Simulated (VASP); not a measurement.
# SnS2 in VASP: further runs

The runs below take SnS2 through single point, with PBEsol.

Program: VASP 6.6.1. These are calculated values, not measurements. Logs are shortened: lines on timing, memory, paths and dates and some standing lists are left out, and cuts for length are marked.

### 1 The structure

The cell holds a slab with vacuum, 3 atoms: a = 3.639 Å, b = 3.639 Å, c = 17.934 Å, α = 90.00°, β = 90.00°, γ = 120.00°.

### 2 Single point, PBEsol

Contents of INCAR:

```
SYSTEM = SnS2
ALGO = Normal
DIPOL = 0.5 0.5 0.500
EDIFF = 1E-7
ENCUT = 400
GGA = PS
IDIPOL = 3
ISIF = 2
ISMEAR = 0
LASPH = .TRUE.
LCHARG = .FALSE.
LDIPOL = .TRUE.
LREAL = .FALSE.
LVACPOTAV = .TRUE.
LVHAR = .TRUE.
LWAVE = .FALSE.
NBANDS = 24
NELM = 120
PREC = Accurate
SIGMA = 0.05
```

Contents of KPOINTS:

```
k-points
0
G
  5 5 1
  0 0 0
```

Contents of POSCAR:

```
SnS2
1.0
    3.6390000000      0.0000000000      0.0000000000
   -1.8195000000      3.1514664400      0.0000000000
    0.0000000000      0.0000000000     17.9340000000
S Sn
2 1
Direct
    0.6666666667      0.3333333333      0.4182000669
    0.3333333333      0.6666666667      0.5817999331
    0.0000000000      0.0000000000      0.5000000000
```

Potentials or basis: VASP PAW PBE potentials, release 64 (S, Sn_d).

Started as:

```console
$ cat potpaw_PBE.64/S/POTCAR potpaw_PBE.64/Sn_d/POTCAR > POTCAR
$ mpirun -np 1 vasp_std > vasp.out
```

OUTCAR:

```text
SYSTEM = SnS2
   EDIFF = 1E-7
   ENCUT = 400
   GGA = PS
   ISIF = 2
   ISMEAR = 0
   LASPH = .TRUE.
   LREAL = .FALSE.
   NELM = 120
   PREC = Accurate

 Found      5 irreducible k-points:

 Following reciprocal coordinates:
            Coordinates               Weight
  0.000000  0.000000  0.000000      1.000000
  0.200000  0.000000  0.000000      6.000000
  0.400000 -0.000000  0.000000      6.000000
  0.200000  0.200000  0.000000      6.000000
  0.400000  0.200000  0.000000      6.000000
   k-points           NKPTS =      5   k-points in BZ     NKDIM =      5   number of bands    NBANDS=     24
   number of dos      NEDOS =    301   number of ions     NIONS =      3
   total plane-waves  NPLWV =  69120
   dimension x,y,z NGX =    24 NGY =   24 NGZ =  120
   dimension x,y,z NGXF=    48 NGYF=   48 NGZF=  240
   ions per type =               2   1
   NGX,Y,Z   is equivalent  to a cutoff of  10.96, 10.96, 11.12 a.u.
   NGXF,Y,Z  is equivalent  to a cutoff of  21.93, 21.93, 22.25 a.u.
 SYSTEM =  SnS2
   PREC   = accura    normal or accurate (medium, high low for compatibility)
   ISTART =      0    job   : 0-new  1-cont  2-samecut
   ICHARG =      2    charge: 1-file 2-atom 10-const
   ISPIN  =      1    spin polarized calculation?
   LNONCOLLINEAR =      F non collinear calculations
   LSORBIT =      F    spin-orbit coupling
   LASPH  =      T    aspherical Exc in radial PAW
   ENCUT  =  400.0 eV  29.40 Ry    5.42 a.u.   5.93  5.93 29.25*2*pi/ulx,y,z
   NELM   =    120;   NELMIN=  2; NELMDL= -5     # of ELM steps
   EDIFF  = 0.1E-06   stopping-criterion for ELM
   LREAL  =      F    real-space projection
   EDIFFG = 0.1E-05   stopping-criterion for IOM
   NSW    =      0    number of steps for IOM
   IBRION =     -1    ionic relax: 0-MD 1-quasi-New 2-CG
   NFREE  =      0    steps in history (QN), initial steepest desc. (CG)
   ISIF   =      2    stress and relaxation
   ISYM   =      2    0-nonsym 1-usesym 2-fastsym
   POTIM  = 0.5000    time-step for ionic-motion
   TEBEG  =    0.0;   TEEND  =   0.0 temperature during run
   PSTRESS=    0.0 pullay stress
   NELECT =      26.0000    total number of electrons
   NUPDOWN=      -1.0000    fix difference up-down
   EMIN   =  10.00;   EMAX   =-10.00  energy-range for DOS
   EFERMI =   0.00;   METHOD = LEGACY
   ISMEAR =     0;   SIGMA  =   0.05  broadening in eV -4-tet -1-fermi 0-gaus
   EFERMI_NEDOS =   21; number of points for ismear=-14 and -15
   IALGO  =     38    algorithm
   IMIX   =      4    mixing-type and parameters
     AMIX     =   0.40;   BMIX     =  1.00
     AMIX_MAG =   1.60;   BMIX_MAG =  1.00
  volume/ion in A,a.u.               =      68.56       462.64
  Fermi-wavevector in a.u.,A,eV,Ry     =   0.821628  1.552652  9.184923  0.675073
  Thomas-Fermi vector in A             =   1.932821
   LORBIT       =      0    0 simple, 1 ext, 2 COOP (PROOUT), +10 PAW based schemes
   GGA     = PS    functional components
   LHFCALC =     F    Hartree Fock is set to
   AEXX    =    0.0000 exact exchange contribution
   IVDW    =     0    specifies the selected vdW correction
   LEPSILON=     F    determine dielectric tensor
   LRPA    =     F    only Hartree local field effects (RPA)
 non-spin polarized calculation
 Gauss-broadening in eV      SIGMA  =   0.05
  energy-cutoff  :      400.00
  volume of cell :      205.67
 maximum number of plane-waves:      3764
 NGX is ok and might be reduce to    24
   NGX = 11   NGY = 11   NGZ = 59

 dipolmoment           0.000000      0.000000      0.000000 electrons x Angstroem

 number of electron      25.9999996 magnetization

 dipolmoment           0.000000      0.000000     -0.000000 electrons x Angstroem

 Free energy of the ion-electron system (eV)
  ---------------------------------------------------
  ext. energy  EPLUGINS =         0.00000000
  ---------------------------------------------------
  free energy    TOTEN  =       -14.21806471 eV

  energy without entropy =      -14.21806471  energy(sigma->0) =      -14.21806471

 E-fermi :  -2.7534     XC(G=0):  -3.7132

 val. band max:       -3.0544731914   @ k =   0.2000   0.0000   0.0000
 cond. band min:      -1.2804085695   @ k =   0.4000  -0.0000   0.0000
 fundamental gap:      1.7740646219
 Fermi energy:        -2.7534156110

 k-point     1 :       0.0000    0.0000    0.0000
  band No.  band energies     occupation
      1     -23.7296      2.00000
      2     -23.7296      2.00000
      3     -23.6859      2.00000
      4     -23.6562      2.00000
      5     -23.6562      2.00000
      6     -16.6412      2.00000
[... 16 lines left out ...]
     23       6.3760      0.00000
     24       6.3760      0.00000

 k-point     2 :       0.2000    0.0000    0.0000
  band No.  band energies     occupation
      1     -23.7562      2.00000
      2     -23.7093      2.00000
      3     -23.6754      2.00000
      4     -23.6623      2.00000
      5     -23.6519      2.00000
      6     -16.1926      2.00000
[... 16 lines left out ...]
     23       6.3185      0.00000
     24       7.0893      0.00000

 k-point     3 :       0.4000   -0.0000    0.0000
  band No.  band energies     occupation
      1     -23.8055      2.00000
      2     -23.6961      2.00000
      3     -23.6940      2.00000
      4     -23.6299      2.00000
      5     -23.6248      2.00000
      6     -15.0642      2.00000
[... 16 lines left out ...]
     23       7.9702      0.00000
     24       8.0052      0.00000

 k-point     4 :       0.2000    0.2000    0.0000
  band No.  band energies     occupation
      1     -23.7772      2.00000
      2     -23.7131      2.00000
      3     -23.6768      2.00000
      4     -23.6585      2.00000
      5     -23.6265      2.00000
      6     -15.3782      2.00000
[... 16 lines left out ...]
     23       7.1108      0.00000
     24       7.2805      0.00000

 k-point     5 :       0.4000    0.2000    0.0000
  band No.  band energies     occupation
      1     -23.7869      2.00000
      2     -23.7222      2.00000
      3     -23.6789      2.00000
      4     -23.6349      2.00000
      5     -23.6275      2.00000
      6     -14.4540      2.00000
[... 16 lines left out ...]
     23       7.7880      0.00000
     24       7.9535      0.00000

------------------------ aborting loop because EDIFF is reached ----------------------------------------

  FORCE on cell =-STRESS in cart. coord.  units (eV):
  Direction    XX          YY          ZZ          XY          YZ          ZX
  --------------------------------------------------------------------------------------
  -------------------------------------------------------------------------------------
  Total        0.3318787      0.3318787      0.2481625     -0.0000000      0.0000000     -0.0000000
  in kB        2.5853425      2.5853425      1.9331912     -0.0000000      0.0000000     -0.0000000
  external PRESSURE =       2.3679588 kB  Pullay stress =       0.0000000 kB

 VOLUME and BASIS-vectors are now :
 -----------------------------------------------------------------------------
  energy-cutoff  :      400.00
  volume of cell :      205.67
      direct lattice vectors                 reciprocal lattice vectors
     3.639000000  0.000000000  0.000000000     0.274800769  0.158656298  0.000000000
    -1.819500000  3.151466440  0.000000000     0.000000000  0.317312597  0.000000000
     0.000000000  0.000000000 17.934000000     0.000000000  0.000000000  0.055760009

 POSITION                                       TOTAL-FORCE (eV/Angst)
 -----------------------------------------------------------------------------------
      1.81950      1.05049      7.50000        -0.000000     -0.000000     -0.093428
     -0.00000      2.10098     10.43400         0.000000      0.000000      0.093428
      0.00000      0.00000      8.96700        -0.000000      0.000000      0.000000
 -----------------------------------------------------------------------------------
    total drift:                                0.000000     -0.000000      0.000000

  FREE ENERGIE OF THE ION-ELECTRON SYSTEM (eV)
  ---------------------------------------------------
  free  energy   TOTEN  =       -14.2180647068 eV

  energy  without entropy=      -14.2180647068  energy(sigma->0) =      -14.21806471

 vacuum level on the upper side and lower side of the slab         3.699         3.699
```

It took 22 s on 1 thread of Intel Xeon 6975P-C (Granite Rapids), shared host; peak memory 0.22 GiB.

These settings aren't checked as converged: the numbers below hold their error.

What came out:

```yaml
Free_energy: -14.2181 eV
Largest_force: 0.093 eV/Å
Band_gap_on_the_k_mesh: 1.77 eV, indirect (least direct gap 1.98 eV)
Ionisation_potential_of_the_upper_face: 6.75 eV
```

Caveat: the PAW data sets were made with another functional, which shifts forces and pressure a little; spin-orbit coupling is left out, which moves the levels of the heavy elements.

### 3 Single point, PBEsol

This run uses another cell than the first one, of 80.03 Å³/atom, 1.167 times its volume.

INCAR is that of step 2.

KPOINTS is that of step 2.

Contents of POSCAR:

```
SnS2
1.0
    3.6390000000      0.0000000000      0.0000000000
   -1.8195000000      3.1514664400      0.0000000000
    0.0000000000      0.0000000000     20.9340000000
S Sn
2 1
Direct
    0.6666666667      0.3333333333      0.4299226139
    0.3333333333      0.6666666667      0.5700773861
    0.0000000000      0.0000000000      0.5000000000
```

Potentials or basis: VASP PAW PBE potentials, release 64 (S, Sn_d).

Started as:

```console
$ cat potpaw_PBE.64/S/POTCAR potpaw_PBE.64/Sn_d/POTCAR > POTCAR
$ mpirun -np 1 vasp_std > vasp.out
```

Wall time 26 s (1 thread of Intel Xeon 6975P-C (Granite Rapids), shared host); peak memory 0.25 GiB.

The run converged, but some of its settings lie outside the range that counts as converged, so its numbers aren't taken as properties of the slab.

Results:

```yaml
Free_energy: -14.2179 eV
Largest_force: 0.093 eV/Å
Band_gap_on_the_k_mesh: 1.77 eV, indirect (least direct gap 1.98 eV)
Ionisation_potential_of_the_upper_face: 6.75 eV
```

Caveat: the PAW data sets were made with another functional, which shifts forces and pressure a little; spin-orbit coupling is left out, which moves the levels of the heavy elements.

### 4 Single point, PBEsol

This run uses another cell than the first one, of 49.44 Å³/atom, 0.721 times its volume.

INCAR is that of step 3.

Contents of KPOINTS:

```
k-points
0
G
  7 7 1
  0 0 0
```

Contents of POSCAR:

```
SnS2
1.0
    3.6390000000      0.0000000000      0.0000000000
   -1.8195000000      3.1514664400      0.0000000000
    0.0000000000      0.0000000000     12.9340000000
S Sn
2 1
Direct
    0.6666666667      0.3333333333      0.3865780114
    0.3333333333      0.6666666667      0.6134219886
    0.0000000000      0.0000000000      0.5000000000
```

Started as:

```console
$ cat potpaw_PBE.64/S/POTCAR potpaw_PBE.64/Sn_d/POTCAR > POTCAR
$ mpirun -np 1 vasp_std > vasp.out
```

Wall time 14 s (1 thread of Intel Xeon 6975P-C (Granite Rapids), shared host); peak memory 0.2 GiB.

These settings aren't checked as converged: the numbers below hold their error.

What came out:

- Free energy: -14.2393 eV
- Largest force: 0.108 eV/Å
- Band gap on the k mesh: 1.66 eV, indirect (least direct gap 1.91 eV)
- Ionisation potential of the upper face: 6.74 eV

Caveat: the PAW data sets were made with another functional, which shifts forces and pressure a little; spin-orbit coupling is left out, which moves the levels of the heavy elements.

### 5 Single point, PBEsol

This run uses another cell than the first one, of 57.09 Å³/atom, 0.833 times its volume.

Edit INCAR of step 4 so:

```diff
@@ -19,2 +19,2 @@
 PREC = Accurate
-SIGMA = 0.05
+SIGMA = 0.3
```

KPOINTS is that of step 4.

Contents of POSCAR:

```
SnS2
1.0
    3.6390000000      0.0000000000      0.0000000000
   -1.8195000000      3.1514664400      0.0000000000
    0.0000000000      0.0000000000     14.9340000000
S Sn
2 1
Direct
    0.6666666667      0.3333333333      0.4017677782
    0.3333333333      0.6666666667      0.5982322218
    0.0000000000      0.0000000000      0.5000000000
```

Started as:

```console
$ cat potpaw_PBE.64/S/POTCAR potpaw_PBE.64/Sn_d/POTCAR > POTCAR
$ mpirun -np 1 vasp_std > vasp.out
```

It took 25 s on 1 thread of Intel Xeon 6975P-C (Granite Rapids), shared host; peak memory 0.22 GiB.

These settings aren't checked as converged: the numbers below hold their error.

Results:

| Property | Result |
| --- | --- |
| Free energy | -14.2391 eV |
| Largest force | 0.107 eV/Å |
| Band gap on the k mesh | 1.66 eV, indirect (least direct gap 1.91 eV) |
| Ionisation potential of the upper face | 6.73 eV |

Caveat: the PAW data sets were made with another functional, which shifts forces and pressure a little; spin-orbit coupling is left out, which moves the levels of the heavy elements.
